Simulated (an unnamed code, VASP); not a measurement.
## One calculation of CuO, two programs

```
CELL_PARAMETERS angstrom
2.34465 -1.71340 0.00000
2.34465 1.71340 0.00000
-0.86055 0.00000 5.05944
ATOMIC_POSITIONS crystal
Cu 0.00320 0.49680 0.00000
Cu 0.49680 0.00320 0.50000
O 0.57140 0.40560 0.25370
O 0.40560 0.57140 0.75370
```

Alike in both runs: functional RPBE; k mesh 6 × 6 × 3; occupations fermi-dirac, width 0.05 eV; no spin polarisation.

|  | VASP | unnamed code |
| --- | --- | --- |
| version | VASP 6.6.1 | unnamed code |
| potentials or method | VASP PAW PBE potentials, release 64 (Cu, O) | unnamed-code PAW |
| plane-wave cutoff (eV) | 520 | 420 |
| valence electrons in the cell | 34 | 50 |
| task | single point | band structure |

VASP gave:

```
gap on the k mesh at the Fermi level (eV)       : none
pressure (GPa)                                  : 12.0
largest component of the traceless stress (GPa) : 2.28
rms of the force components (eV/Å)              : 0.437
```

Task: What did the unnamed code give for the same quantities?

Result: gap on the k mesh at the Fermi level (eV): none; pressure (GPa): 11.3; largest component of the traceless stress (GPa): 2.18; rms of the force components (eV/Å): 0.427.

Atom by atom the forces differ by 0.023 eV/Å (rms over components). A gap of «none» marks a metal or a gap that the smearing closes. The functional is the same, so the differences come from potentials, cutoffs and numerics. The two sets of potentials don't hold the same shells in valence.

Caveats: the k mesh is coarse (spacing up to 0.41 Å⁻¹), so the values aren't converged; the run has no spin polarisation; semilocal functionals often make such compounds metallic where correlation or magnetic order opens a gap, which also shifts bond lengths; the PAW data sets were made with another functional, which shifts forces and pressure a little (VASP); the pressure holds a Pulay correction of +0.6 GPa for the finite cutoff (unnamed code); the PAW data sets come from PBE, with cores solved anew for the run's functional, which leaves a small shift of forces and pressure (unnamed code).

Cost of the runs:

- unnamed code: 8.1 s of wall time on 2 threads of an Arm Neoverse V1, started by `dft run input.yaml --threads 2 --pin off --max-ram 5632MiB --backend cpu --events-out ev --progress --plain --runs-dir out`.

Each run was timed once on a shared host, so it is rough. A run may also have computed things that aren't shown. The unnamed code was a development build.
